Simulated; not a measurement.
## Gradients around a point defect in Si with Hf replacing Si

Defect: Hf replacing Si, neutral cell, 54 atoms; a supercell of Si (diamond type, Fd-3m) built from a COD entry, with the ions relaxed around the defect (PBE).

Space group F-43m (No. 216); a = 16.2814 Å.

```
site  Wyckoff  site symmetry       x       y       z
  Hf       4d           -43m  0.2500  0.7500  0.2500
 Si2      48h            ..m  0.4180  0.7493  0.4180
 Si5      16e            .3m  0.5834  0.5834  0.4166
 Si9      16e            .3m  0.9167  0.4167  0.5833
Si15      24g           2.mm  0.7500  0.4165  0.7500
Si28      16e            .3m  0.1591  0.8409  0.1591
Si30      24f           2.mm  0.5000  0.8330  0.5000
Si32      48h            ..m  0.5003  0.6668  0.3332
Si41       4b           -43m  0.5000  0.5000  0.5000
Si45      16e            .3m  0.8334  0.3334  0.6666
```

One atom of each set is listed; the run and its k-mesh use a cell of 54 atoms with edges of 11.51, 11.51, 11.51 Å.

Computed with an electronic-structure code: DFT, PBE, plane waves and PAW, scalar-relativistic, 420 eV cutoff, Γ-centred 2×2×2 k-points, Fermi–Dirac smearing 0.01 eV.

C_Q = eQV_zz/h, which is 24.18 MHz for Q = 1 b and V_zz = 10²¹ V/m²; η = (V_xx − V_yy)/V_zz.

Moments used: Q(177Hf) = 3365 mb. A dash for C_Q marks nuclei without such a moment.

Q: List the sites by distance from the defect with their parameters.

A: The run is not spin-polarised.

```
site  atoms alike  distance (Å)  V_zz (10²¹ V/m²)     η  C_Q (MHz)
  Hf            1          0.00              0.00     –          0
Si28            4          2.56             -4.15  0.00          –
 Si2           12          3.87              0.56  0.60          –
Si32           12          4.50             -0.13  0.76          –
Si15            6          5.43            -0.031  0.48          –
Si30            6          5.91             -0.38  0.34          –
 Si9            4          6.65            -0.051  0.00          –
 Si5            4          6.65             0.040  0.00          –
Si45            4          7.05            -0.093  0.00          –
Si41            1          7.05              0.00     –          –
```

In the pure host every site is cubic and has no gradient, so all of these come from the defect and its images; values under about 0.05 can also be noise of the relaxation.

The impurity has 4 Si at 2.56 Å.

The defect repeats with the cell of 54 atoms, so it feels its images. Si30, Si9, Si5, Si45 and Si41 lie about as near to a second image as to the first, so V_zz and η there (zeros too) aren't those beside a lone defect. The relaxation keeps the site symmetry -43m of the start, so the impurity can't leave its site; a start off the site could end lower. Without spin–orbit coupling the gradients at and beside Hf can be off by some per cent, at some sites by more. With a gap of 0.6 eV on this mesh, small gradients can still move by 0.1 × 10²¹ V/m² or more as the k-mesh gets denser.

The relaxation (4 steps) took 2.8 min of wall time (2.8 min of CPU time) and 1.9 GiB at its peak, on 1 thread of AMD EPYC 7R43 64-Core Processor (Zen 3) (x86_64; 16 cores open to the job, memory cap 3.0 GiB, no GPU), a shared host with a load of 0.6 a core.
